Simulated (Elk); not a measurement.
Density of states of Mg

```
CELL_PARAMETERS angstrom
-1.77276 1.77276 1.77276
1.77276 -1.77276 1.77276
1.77276 1.77276 -1.77276
ATOMIC_POSITIONS crystal
Mg 0.00000 0.00000 0.00000
```

Structure from Materials Project entry mp-110 (possibly hypothetical), not relaxed further.

Computed with DFT, PBE, all-electron APW+lo, Dirac cores, scalar-relativistic bands in Elk 11.2.3 with local patches.

Sampling and basis: a Γ-centred 11×11×11 k mesh, Fermi–Dirac smearing of 0.0544 eV, R·Kmax = 8 on the mean sphere radius, lmax = 10, no spin polarisation; Elk's stock basis has no local orbital for empty d or f shells, so empty levels can lie too high; no run of a second program bears this one out, and levels, gaps and moments can depend on Elk's basis and start.

States per eV and cell, averaged over 0.4 eV, from -7.1 to 5.9 eV, with energies (bin centres) from the Fermi level; empty bins are left out. The partial columns, the largest 4 alone, are parts inside the muffin-tin spheres by angular momentum, or the part between the spheres (interstitial), summed over atoms of an element.

```
E (eV)  total  interstitial  Mg p  Mg s  Mg d
  -7.0   0.03          0.02  0.00  0.01  0.00
  -6.6   0.09          0.07  0.00  0.02  0.00
  -6.2   0.13          0.10  0.00  0.03  0.00
  -5.8   0.17          0.12  0.01  0.04  0.00
  -5.4   0.19          0.14  0.01  0.04  0.00
  -5.0   0.22          0.16  0.01  0.04  0.00
  -4.7   0.24          0.18  0.01  0.05  0.00
  -4.3   0.26          0.19  0.02  0.05  0.00
  -3.9   0.28          0.21  0.02  0.05  0.00
  -3.5   0.30          0.22  0.02  0.05  0.00
  -3.1   0.32          0.24  0.03  0.05  0.00
  -2.7   0.34          0.26  0.04  0.05  0.00
  -2.3   0.39          0.29  0.04  0.05  0.00
  -2.0   0.45          0.34  0.06  0.05  0.01
  -1.6   0.46          0.35  0.06  0.04  0.01
  -1.2   0.39          0.30  0.06  0.03  0.01
  -0.8   0.35          0.26  0.05  0.02  0.01
  -0.4   0.30          0.23  0.04  0.02  0.01
   0.0   0.31          0.23  0.03  0.04  0.01
   0.4   0.42          0.31  0.04  0.05  0.01
   0.7   0.53          0.39  0.06  0.06  0.02
   1.1   0.55          0.41  0.07  0.05  0.02
   1.5   0.47          0.35  0.06  0.04  0.02
   1.9   0.44          0.33  0.06  0.03  0.02
   2.3   0.47          0.35  0.06  0.04  0.02
   2.7   0.50          0.37  0.06  0.05  0.02
   3.1   0.51          0.37  0.07  0.05  0.02
   3.4   0.53          0.38  0.07  0.05  0.03
   3.8   0.59          0.42  0.09  0.05  0.03
   4.2   0.62          0.44  0.10  0.05  0.03
   4.6   0.58          0.41  0.09  0.04  0.03
   5.0   0.56          0.40  0.09  0.04  0.03
   5.4   0.56          0.40  0.08  0.04  0.03
   5.8   0.57          0.41  0.08  0.04  0.04
```

Timing: the Elk run behind this took 21 s of wall time on one thread of Arm Neoverse N1. Launch command: `OMP_NUM_THREADS=1 elk`. The host was shared with other jobs.
